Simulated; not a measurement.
All numbers below come from DFT PBE, scalar-relativistic, plane waves, PAW. Cutoff 420 eV, Γ-centred meshes of about 0.25 Å⁻¹ or finer for metals and 0.3 Å⁻¹ for insulators (2π included), Gaussian smearing. No spin polarisation.

A is a structure of CaZn2P2 on record, a cell as deposited in COD. B is the lowest cell that a search over 40 trial structures found, relaxed at this level.

A.

Space group P-3m1 (No. 164). a = 4.038 Å, b = 4.038 Å, c = 6.836 Å, α = 90.00°, β = 90.00°, γ = 120.00°
| atom | site | symmetry | x | y | z |
| --- | --- | --- | --- | --- | --- |
| Ca | 1a | -3m. | 0.0000 | 0.0000 | 0.0000 |
| Zn | 2d | 3m. | 0.3333 | 0.6667 | 0.6318 |
| P | 2d | 3m. | 0.3333 | 0.6667 | 0.2606 |

B.

Space group P-3m1 (No. 164). a = 4.042 Å, b = 4.042 Å, c = 6.836 Å, α = 90.00°, β = 90.00°, γ = 120.00°
```csv
atom,site,symmetry,x,y,z
Ca,1a,-3m.,0.0000,0.0000,0.0000
Zn,2d,3m.,0.3333,0.6667,0.6335
P,2d,3m.,0.3333,0.6667,0.2618
```

**Question.** Did the search find A's structure, and how do the energies compare once A is relaxed?

**Answer.** A relaxes into the same structure; its volume changes by 0.2 % to 19.34 Å³/atom. The two are level, and the search found it.

Some structure types and database cells were kept out of the candidates from the start, so a known form may be missing.

Of two of the runs behind this (PBE cell relaxation; inputs of 5 atoms), the shorter needed 20 s of wall time and the longer 26 s, on one thread of Intel Xeon 6975P-C (Granite Rapids). Launch command: `dft run input.yaml --threads 1 --pin off --max-ram 2560MiB --backend cpu --events-out ev --progress --plain --runs-dir out`. The hosts were shared, so the times are rough. The program was a development build.
